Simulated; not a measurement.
# CsAuF4: lattice vibrations and screening, part 4 of 4

Aim: for CsAuF4, relax the cell, tighten the relaxation for response calculations, compute the phonons at Γ and, if it has a gap, its response to an electric field and read the electric field gradients at the nuclei.

DFT PBEsol, scalar-relativistic, plane waves, PAW. The steps go on from the part before.

## (5) Zone-centre modes

input.yaml

```yaml
crystal:
  lattice:
    - [-2.7475511197, 3.3507303278, 6.2311872964]
    - [2.7475511197, -3.3507303278, 6.2311872964]
    - [2.7475511197, 3.3507303278, -6.2311872964]
  atoms:
    - { symbol: Cs, position: [0.2167926357, 0.7167926357, 0.5] }
    - { symbol: Cs, position: [0.7832073643, 0.2832073643, 0.5] }
    - { symbol: Au, position: [0.5, 0.5, 0.0] }
    - { symbol: Au, position: [0.0, 0.0, 0.0] }
    - { symbol: F, position: [0.2123616557, 0.5, 0.7123616557] }
    - { symbol: F, position: [0.3449573953, 0.3449573953, 0.0] }
    - { symbol: F, position: [0.6890410989, 0.8879100596, 0.8011310393] }
    - { symbol: F, position: [0.9132209797, 0.1120899404, 0.8011310393] }
    - { symbol: F, position: [0.7876383443, 0.5, 0.2876383443] }
    - { symbol: F, position: [0.0867790203, 0.8879100596, 0.1988689607] }
    - { symbol: F, position: [0.6550426047, 0.6550426047, 0.0] }
    - { symbol: F, position: [0.3109589011, 0.1120899404, 0.1988689607] }
basis:
  ecutwfc: 420
kpoints:
  mp_grid: { grid: [8, 8, 8] }
hamiltonian:
  xc: pbesol
scf:
  occupations: { method: fixed }
output:
  eigenvalues: true
phonons:
  method: dfpt
  dielectric: true
  rigid_motions: translations
```

Command:

```sh
> dft run input.yaml --threads 4 --pin off --max-ram 12288MiB --backend cpu --events-out ev --progress --plain --runs-dir out
```

Standard output:

```text
Warning: RAYON_NUM_THREADS=4 ignored (pool sized by the plan → 4); use --threads N
Engine: dft, aarch64-unknown-linux-gnu
Pseudopotentials: kind: paw
Pseudopotential: Cs, paw, valence charge 9, recommended cutoff 420 eV (normal), Cs.paw
Pseudopotential: Au, paw, valence charge 19, recommended cutoff 420 eV (normal), Au.paw
Pseudopotential: F, paw, valence charge 7, recommended cutoff 420 eV (normal), F.paw
Functional definition: PBEsol
  exchange = pbesol_x
  correlation = pbesol_c
Crystal: 12 atoms, lattice volume = 229.465 Å³
Basis set: ecut = 420 eV, 4483 PW (Γ), exchange–correlation on 108×108×108 points (8 copies of the dense FFT grid, shifted against one another)
Bands: 68, of which v1, the nominal top of the filled ones, is band 56 counted from 1 (55 counted from 0)
Symmetry: 8 space group operations
k-points: 260 of 512 (irreducible under 1 space group operation, time reversal used)
Non-local potential: Cs, projectors of the file, l = 0: 3, l = 1: 2, l = 2: 2, l = 3: 2
Non-local potential: Au, projectors of the file, l = 0: 3, l = 1: 2, l = 2: 2, l = 3: 1
Non-local potential: F, projectors of the file, l = 0: 2, l = 1: 2, l = 2: 1
PAW form: soft (Blöchl's): semilocal exchange-correlation on the pseudo side does not see the compensation charge
PAW frozen core: Cs, regenerated for the run's functional, and the local potential with it (the file was generated under x = pbe(κ = 0.804, μ = 0.2195149727645171), c = pbe(β = 0.06672455060314922))
PAW frozen core: Au, regenerated for the run's functional, and the local potential with it (the file was generated under x = pbe(κ = 0.804, μ = 0.2195149727645171), c = pbe(β = 0.06672455060314922))
PAW frozen core: F, regenerated for the run's functional, and the local potential with it (the file was generated under x = pbe(κ = 0.804, μ = 0.2195149727645171), c = pbe(β = 0.06672455060314922))
PAW one-centre angular grid: Cs, 194 points (default); XC on 64 Gauss nodes
PAW one-centre angular grid: Au, 590 points (default); XC on 64 Gauss nodes
PAW one-centre angular grid: F, 110 points (default); XC on 64 Gauss nodes
Initial density: superposition of atomic densities (neutral atoms: chi_scale 0, normalization atom), corrected by the library's trained network
Initial wavefunctions: pseudopotential atomic-orbital guess
Functional: x = pbesol(κ = 0.804, μ = 0.12345679012345678), c = pbesol(β = 0.046)
SCF iter   1: F=—  HF=-43588.356656 eV  |F-HF|=—  |Δ(HF+E_count)|=         —  Δρ=1.18e-2  dr2=1.92e-1  ethr=1.77e-3  ⟨swp⟩=5.0  Hψ=60399  notcnv=0  defer=2600
preconditioner: auto → Resta (q_TF=auto, 2.421 Å⁻¹)  ε∞=3.9  [insulator: Δε(μ)=2.530 eV  Ē_g=14.061 eV  n_scr=48 (ndim 8)  ℏωp=24.0 eV  f_vac=0.139  ε∞_Penn≈3.9]
SCF iter   2: F=—  HF=-43588.308976 eV  |F-HF|=—  |Δ(HF+E_count)|=   4.77e-2  Δρ=2.67e-3  dr2=1.13e-2  ethr=1.72e-4  ⟨swp⟩=2.3  Hψ=33235  notcnv=0  defer=2600
SCF iter   3: F=—  HF=-43588.307860 eV  |F-HF|=—  |Δ(HF+E_count)|=   1.12e-3  Δρ=9.68e-4  dr2=1.31e-3  ethr=1.01e-5  ⟨swp⟩=2.1  Hψ=25717  notcnv=0  defer=2600
SCF iter   4: F=—  HF=-43588.308393 eV  |F-HF|=—  |Δ(HF+E_count)|=   5.33e-4  Δρ=3.63e-4  dr2=2.19e-4  ethr=1.17e-6  ⟨swp⟩=2.0  Hψ=28191  notcnv=0  defer=2600
SCF iter   5: F=—  HF=-43588.308555 eV  |F-HF|=—  |Δ(HF+E_count)|=   1.62e-4  Δρ=6.34e-5  dr2=1.05e-5  ethr=1.96e-7  ⟨swp⟩=2.0  Hψ=24842  notcnv=0  defer=2328
SCF iter   6: F=—  HF=-43588.308577 eV  |F-HF|=—  |Δ(HF+E_count)|=   2.20e-5  Δρ=5.97e-5  dr2=5.21e-6  ethr=9.35e-9  ⟨swp⟩=2.0  Hψ=28326  notcnv=0  defer=1919
SCF iter   7: F=—  HF=-43588.308569 eV  |F-HF|=—  |Δ(HF+E_count)|=   7.30e-6  Δρ=8.20e-6  dr2=1.77e-7  ethr=4.65e-9  ⟨swp⟩=2.1  Hψ=27989  notcnv=0  defer=1858
SCF iter   8: F=—  HF=-43588.308570 eV  |F-HF|=—  |Δ(HF+E_count)|=   2.23e-7  Δρ=2.78e-6  dr2=2.05e-8  ethr=1.58e-10  ⟨swp⟩=2.0  Hψ=25623  notcnv=0  defer=1858
SCF iter   9: F=—  HF=-43588.308570 eV  |F-HF|=—  |Δ(HF+E_count)|=   2.56e-8  Δρ=1.91e-6  dr2=7.53e-9  ethr=1.83e-11  ⟨swp⟩=2.0  Hψ=29628  notcnv=0  defer=1858
SCF iter  10: F=—  HF=-43588.308570 eV  |F-HF|=—  |Δ(HF+E_count)|=   2.34e-9  Δρ=7.29e-7  dr2=8.98e-10  ethr=6.72e-12  ⟨swp⟩=2.0  Hψ=27145  notcnv=0  defer=1858
SCF iter  11: F=—  HF=-43588.308570 eV  |F-HF|=—  |Δ(HF+E_count)|=  8.15e-10  Δρ=2.27e-7  dr2=1.47e-10  ethr=1.00e-12  ⟨swp⟩=2.0  Hψ=27918  notcnv=0  defer=1858
SCF iter  12: F=-43588.308570 eV  HF=-43588.308570 eV  |F-HF|=5.82e-11  |Δ(HF+E_count)|=  2.91e-10  Δρ=1.21e-7  dr2=4.23e-11  ethr=1.00e-12  ⟨swp⟩=14.6  Hψ=112083  notcnv=0
SCF 1 converged in 12 iterations: F = -43588.308570 eV  dr2 = 4.23e-11
NSCF: frozen V_eff on 4 k-points
DFPT response loops at Γ: preconditioner auto → Resta (q_TF=auto, 2.421 Å⁻¹)  ε∞=4.8 (no band partly filled); β = 1.00, the filter's whole step (`scf.mixing.beta` (0.50) is not read by the response loops at its default; to damp them type it under 1.00, their step now; it binds the ground state too); Broyden in place of MSR1
the run's response loops start from zero, take more passes and end by a threshold: the memory limit or budget leaves too little room for the subspace of the ground state's own states beside the solves, or none could be made (phonons.method)
WARN: field response: ε∞, Z* and everything formed from them stand on the 8×8×8 k-mesh, whose period is 39.43 times the interband length at k = (0.2500, -0.2500, -0.2500), direct gap 2.701 eV, 14 or more, which is no proof that they serve; for the points inside a basis there was no room: the run's memory limit does not hold the making of the basis
```

Wall time 58 min (4 threads of Arm Neoverse V2, shared host).

The run hit its time limit, so its numbers aren't used.

## (6) Electric field gradients at the nuclei

Changes to input.yaml since step 5:

```diff
@@ -27,6 +27,11 @@
 output:
+  forces: true
+  stress: true
   eigenvalues: true
-phonons:
-  method: dfpt
-  dielectric: true
-  rigid_motions: translations
+  efg: {}
+checkpoint:
+  read: start.run
+  write: ck
+  compress: false
+  write_wavefunctions: false
+  write_every: 100000
```

Command:

```sh
> dft run input.yaml --threads 4 --pin off --max-ram 12288MiB --backend cpu --events-out ev --progress --plain --runs-dir out
```

Standard output:

```text
Warning: RAYON_NUM_THREADS=4 ignored (pool sized by the plan → 4); use --threads N
Cs, Au: output.efg is read without spin–orbit coupling, which moves field gradients at and beside such atoms by some per cent and up to a factor of two; PAW files take it under magnetization.noncollinear and magnetization.spin_orbit
[... 8 set-up lines as earlier in the session ...]
Crystal: 12 atoms, lattice volume = 229.465 Å³
Basis set: ecut = 420 eV, 4483 PW (Γ), exchange–correlation on 108×108×108 points (8 copies of the dense FFT grid, shifted against one another)
Bands: 68, of which v1, the nominal top of the filled ones, is band 56 counted from 1 (55 counted from 0)
[... 2 set-up lines as earlier in the session ...]
k-points: 95 of 512
[... 10 set-up lines as earlier in the session ...]
Initial density: read from a saved state, or passed on in memory by an earlier SCF of this step, an earlier step, the calling program or the single point that the run made first
[... 2 set-up lines as earlier in the session ...]
iter 1 solved again at ethr=3.73e-7 eV; its pass at ethr=3.10e-3 eV (dr2=4.18e-4 eV) is discarded
SCF iter   1: F=—  HF=-43588.308570 eV  |F-HF|=—  |Δ(HF+E_count)|=         —  Δρ=6.38e-7  dr2=5.43e-10  ethr=3.73e-7  ⟨swp⟩=3.0  Hψ=36112  notcnv=0  defer=950
eigensolver tolerance schedule: the retry pair's looser diagonalisation over-reported the residual by 768932.33 of it (diagonalisation noise at an unbounded share of the residual, at the tolerance the schedule requests for it); recorded, not acted on — ethr = c·dr2/N_el stays at c = 1.0e-1
preconditioner: auto → Resta (q_TF=auto, 2.421 Å⁻¹)  ε∞=3.9  [insulator: Δε(μ)=2.572 eV  Ē_g=14.134 eV  n_scr=48 (ndim 8)  ℏωp=24.0 eV  f_vac=0.132  ε∞_Penn≈3.9]
SCF iter   2: F=—  HF=-43588.308570 eV  |F-HF|=—  |Δ(HF+E_count)|=   2.75e-7  Δρ=5.19e-7  dr2=3.78e-10  ethr=1.00e-12  ⟨swp⟩=13.4  Hψ=36637  notcnv=0
SCF iter   3: F=-43588.308570 eV  HF=-43588.308570 eV  |F-HF|=5.82e-11  |Δ(HF+E_count)|=  8.00e-11  Δρ=2.39e-7  dr2=7.09e-11  ethr=1.00e-12  ⟨swp⟩=1.0  Hψ=12340  notcnv=0
automatic band count: iteration 3 solves 65 bands in place of 68: the levels show a gap, and the empty bands left out lie too high to hold charge; the band table lists the bands solved (type scf.n_extra_bands for more)
SCF 1 converged in 3 iterations: F = -43588.308570 eV  dr2 = 7.09e-11
SCF converged after 3 iterations
Free energy (F): -43588.308570 eV
Harris-Foulkes:  -43588.308570 eV  (|F-HF|=5.82e-11)
Internal energy: -43588.308570 eV  (E = F + TS)
E sigma→0 (E₀):  -43588.308570 eV
Fermi energy:    3.260681 eV
--- Per-component energies (eV) ---
  E_band       = -1367.627724
  E_kinetic    = 3125.950925
  E_local      = -13314.501320  (includes V_loc(G=0)·N_el)
  E_nonlocal   = 807.451051
  E_hartree    = 5452.573180
  E_xc         = -1421.504232
  E_vxc        = -1604.379720  (∫ρ·V_xc dr)
  E_paw        = -30641.149576  (= ΣΔE_a)
  E_vpaw       = -1287.312709  (= ΣTr[D̂ρ^β])
  E_aug_tail   = 0.017873  (compensation charges beyond the density's cutoff)
  E_ewald      = -7598.393290
  E_core_change = 1.246819  (= ΣΔE_core)
  E_smearing   = -0.000000  (= −TS)
  E_closure    = 0.000000  (closes the sum)
  Σ components = -43588.308570   (vs F -43588.308570, Δ=0.00e0)
--- Forces (eV/Å), atoms counted from 1 ---
  atom   1  Cs     0.00000000     0.00000000     0.00002099
  atom   2  Cs     0.00000000     0.00000000    -0.00002099
  atom   3  Au     0.00000000     0.00000000     0.00000000
  atom   4  Au     0.00000000     0.00000000    -0.00000000
  atom   5  F      0.00000000    -0.00013207     0.00000000
  atom   6  F      0.00000000     0.00000000    -0.00002203
  atom   7  F      0.00000000     0.00007076     0.00006142
  atom   8  F      0.00000000     0.00007076    -0.00006142
  atom   9  F      0.00000000     0.00013207     0.00000000
  atom  10  F      0.00000000    -0.00007076     0.00006142
  atom  11  F      0.00000000     0.00000000     0.00002203
  atom  12  F      0.00000000    -0.00007076    -0.00006142
  max |Σ_I F_I| component: 1.36e-19 eV/Å
--- Stress (GPa, compression-positive) ---
        0.004336       0.000000       0.000000
        0.000000      -0.000486       0.000000
        0.000000       0.000000      -0.000997
  P = ⅓ Tr σ = 0.0010 GPa (0.010 kbar)
--- PAW observables at the nuclei: V_zz in 10²¹ V/m², potentials from the cell's mean, atoms counted from 1 ---
  atom   1  Cs V_zz =    -4.178478   η = 0.0391   by run symmetry: allowed
            electrostatic potential = -9374.937552 V   contact ρ = none
  atom   2  Cs V_zz =    -4.178478   η = 0.0391   by run symmetry: allowed
            electrostatic potential = -9374.937552 V   contact ρ = none
  atom   3  Au V_zz =   -20.559519   η = 0.0800   by run symmetry: allowed
            electrostatic potential = -16443.825264 V   contact ρ = none
  atom   4  Au V_zz =   -23.185624   η = 0.1289   by run symmetry: allowed
            electrostatic potential = -16443.853985 V   contact ρ = none
  atom   5  F  V_zz =   +22.735074   η = 0.0122   by run symmetry: allowed
            electrostatic potential = -736.970520 V   contact ρ = none
  atom   6  F  V_zz =   +22.445498   η = 0.0365   by run symmetry: allowed
            electrostatic potential = -736.913653 V   contact ρ = none
  atom   7  F  V_zz =   +22.925984   η = 0.0488   by run symmetry: allowed
            electrostatic potential = -736.998913 V   contact ρ = none
  atom   8  F  V_zz =   +22.925984   η = 0.0488   by run symmetry: allowed
            electrostatic potential = -736.998913 V   contact ρ = none
  atom   9  F  V_zz =   +22.735074   η = 0.0122   by run symmetry: allowed
            electrostatic potential = -736.970520 V   contact ρ = none
  atom  10  F  V_zz =   +22.925984   η = 0.0488   by run symmetry: allowed
            electrostatic potential = -736.998913 V   contact ρ = none
  atom  11  F  V_zz =   +22.445498   η = 0.0365   by run symmetry: allowed
            electrostatic potential = -736.913653 V   contact ρ = none
  atom  12  F  V_zz =   +22.925984   η = 0.0488   by run symmetry: allowed
            electrostatic potential = -736.998913 V   contact ρ = none
--- Band table (eV; the first three rows and the last of 95) ---
  k-point 0: bands = ["-101.5331", "-101.5114", "-53.2377", "-53.2294", "-53.2284", "-53.1844", "-52.2156", "-52.1901", "-18.2704", "-18.0625", "-17.9375", "-17.8634", "-17.7086", "-17.7068", "-17.6805", "-17.5669", "-14.8236", "-14.8048", "-3.1814", "-3.1654", "-2.5304", "-2.3131", "-2.2123", "-2.0796", "-1.9112", "-1.6678", "-1.6048", "-1.5696", "-1.1484", "-1.0848", "-1.0240", "-0.4793", "-0.2865", "-0.0485", "0.0229", "0.0298", "0.1302", "0.1531", "0.2522", "1.0422", "1.1940", "1.2643", "1.2965", "1.4962", "1.5060", "1.5357", "1.6777", "1.8597", "1.8942", "2.0385", "2.7999", "2.9035", "2.9708", "3.0691", "3.1315", "3.1453", "5.8801", "6.0041", "8.2913", "11.1391", "11.3541", "11.5393", "11.6184", "11.7553", "11.9956"]
  k-point 1: bands = ["-101.5331", "-101.5114", "-53.2377", "-53.2294", "-53.2284", "-53.1844", "-52.2156", "-52.1901", "-18.2557", "-18.0706", "-17.9341", "-17.8649", "-17.7065", "-17.7061", "-17.6804", "-17.5792", "-14.8225", "-14.8084", "-3.1415", "-3.1351", "-2.5345", "-2.3381", "-2.1824", "-2.1617", "-1.7958", "-1.7438", "-1.6055", "-1.4778", "-1.2004", "-1.1645", "-0.9519", "-0.4697", "-0.3724", "-0.1674", "0.0048", "0.0677", "0.1155", "0.2066", "0.3606", "1.0820", "1.1839", "1.2322", "1.2989", "1.3804", "1.4574", "1.4890", "1.6889", "1.8918", "1.9157", "2.1367", "2.8186", "2.8964", "2.9635", "3.0404", "3.1332", "3.1401", "5.9116", "6.0016", "8.4770", "10.7878", "11.3408", "11.5390", "11.7171", "11.8805", "12.0871"]
  k-point 2: bands = ["-101.5331", "-101.5114", "-53.2377", "-53.2294", "-53.2284", "-53.1844", "-52.2156", "-52.1901", "-18.2179", "-18.0892", "-17.9242", "-17.8676", "-17.7094", "-17.7084", "-17.6757", "-17.6068", "-14.8197", "-14.8173", "-3.0958", "-3.0247", "-2.5336", "-2.3976", "-2.2627", "-2.0526", "-1.8061", "-1.6744", "-1.6191", "-1.4058", "-1.2972", "-1.2857", "-0.7665", "-0.5170", "-0.4177", "-0.3636", "-0.0240", "0.0326", "0.1392", "0.1763", "0.6256", "1.0122", "1.1649", "1.1908", "1.2608", "1.2798", "1.4552", "1.4568", "1.6875", "1.8854", "1.9830", "2.1364", "2.8744", "2.8799", "2.9470", "3.0382", "3.1257", "3.1508", "5.9949", "5.9959", "8.9712", "10.3353", "11.2415", "11.3315", "11.8039", "11.9776", "12.3693"]
  k-point 94: bands = ["-101.5331", "-101.5114", "-53.2377", "-53.2294", "-53.2284", "-53.1844", "-52.2156", "-52.1901", "-18.2278", "-18.0933", "-17.9296", "-17.8602", "-17.7666", "-17.7114", "-17.6473", "-17.5676", "-14.8242", "-14.7956", "-3.0822", "-2.9771", "-2.5105", "-2.3435", "-2.1850", "-2.1164", "-2.0173", "-1.9279", "-1.7619", "-1.6172", "-1.1276", "-1.0564", "-1.0151", "-0.7475", "-0.2124", "-0.1125", "0.0280", "0.2218", "0.2608", "0.3081", "0.4721", "1.1339", "1.2003", "1.2459", "1.3075", "1.3707", "1.3995", "1.6067", "1.6955", "1.8176", "1.8692", "1.9891", "2.8336", "2.8530", "2.9630", "3.0772", "3.0954", "3.0975", "5.8642", "5.9653", "9.3249", "10.4221", "10.5309", "11.3104", "11.4405", "12.2184", "12.5724"]
```

It took 16 s on 4 threads of Arm Neoverse V2, shared host; peak memory 1.4 GiB.

Field gradients at the distinct sites:

```csv
atom,V_zz (10²¹ V/m²),η
Cs1,-4.18,0.04
Au3,-20.56,0.08
Au4,-23.19,0.13
F5,22.74,0.01
F6,22.45,0.04
F7,22.93,0.05
```

## (7) Outcome

This closing draws on all 4 parts. Changes of volume or cell count from the first structure of part 1.

| quantity | value |
| --- | --- |
| relaxed cell (conventional) | a = 5.495 Å, b = 6.701 Å, c = 12.462 Å, α = 90.00°, β = 90.00°, γ = 90.00° |
| space group (0.01 Å) | Immm (No. 71) |
| volume | 19.12 Å³/atom |
| formation energy (elements from runs with the same settings, not shown) | -1.78 eV/atom |
| largest V_zz, in size | 23.19 ×10²¹ V/m² at Au |

The relaxed volume is 2.2 % larger than at the start. 1 run did not end normally (timeout), so the aim is met only in part. Au4 feels the strongest gradient, -23.19 ×10²¹ V/m². η reaches 0.13, at a site without such an axis as would force it to zero. Spin-orbit coupling is left out, which matters for gradients at heavy nuclei. These runs have no spin-orbit coupling; with Au it would split and shift bands.
